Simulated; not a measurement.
Set up this calculation, as the native input.

```
Task                    : single point
Functional              : r2SCAN0 form with a typed share of exact exchange
Potentials or basis     : built-in PAW
Cutoff                  : 500 eV (not typed: the program's choice for these potentials)
k mesh                  : 6 × 6 × 3
Occupations             : fermi-dirac, width 0.05 eV
Spin                    : collinear spin, ferromagnetic start
Starting moments        : [1.0, 0.0, 0.0, 0.0] μB
Share of exact exchange : 0.1
```

The system is NaNiO2.

```
Ni Na O
1.0
     2.66500   -1.43000    0.00000
     2.66500    1.43000    0.00000
    -1.95766    0.00000    5.23600
Ni Na O
1 1 2
Direct
  0.00000 0.00000 0.00000
  0.50000 0.50000 0.50000
  0.72200 0.72200 0.20500
  0.27800 0.27800 0.79500
```

The input as run:

input.yaml

```yaml
crystal:
  lattice:
    - [2.665, -1.43, 0.0]
    - [2.665, 1.43, 0.0]
    - [-1.9576592612, 0.0, 5.2359975379]
  atoms:
    - { symbol: Ni, position: [0.0, 0.0, 0.0], spin: 1.0 }
    - { symbol: Na, position: [0.5, 0.5, 0.5] }
    - { symbol: O, position: [0.722, 0.722, 0.205] }
    - { symbol: O, position: [0.278, 0.278, 0.795] }
hamiltonian:
  xc: { exchange: r2scan, correlation: r2scan, exx: { coeff: 0.1 } }
  pseudopotentials: { kind: paw }
magnetization:
  spin_polarized: true
kpoints:
  mp_grid: { grid: [6, 6, 3] }
scf:
  occupations: { method: fermi_dirac, width: 0.05 }
output:
  forces: true
  stress: true
  eigenvalues: true
```

Potentials or basis: built-in PAW.

Launch:

```sh
$ dft run input.yaml --threads 2 --pin off --max-ram 5632MiB --backend cpu --events-out ev --progress --plain --runs-dir out
```

It gave:

* Pressure: -8.2 GPa
* Largest force: 1.257 eV/Å
* Band gap on the k mesh: 1.13 eV, indirect (least direct gap 1.72 eV)
* Net moment: 1.00 μB per cell
* Absolute moment: 1.22 μB per cell
* Site moments: Ni +0.96; Na +0.00; O +0.01 μB

Caveat: the k mesh is coarse (spacing up to 0.42 Å⁻¹), so the values aren't converged, least of all with exact exchange; the magnetic or orbital state may not be the lowest; odd divisions of the mesh miss points on the zone boundary, where band edges often lie, so the gap on the mesh can be too wide; a cell with one magnetic atom can't hold antiferromagnetic order, which such compounds often take; the PAW data sets come from PBE, with cores solved anew for the run's functional, which leaves a small shift of forces and pressure; forces of over 1 eV/Å show positions far from the minimum, so gaps and moduli don't describe the material at rest; the thresholds are loose for stress.

Run time: 92 s on 2 threads of Arm Neoverse V1, with other jobs on the host, peak memory 1.6 GiB.
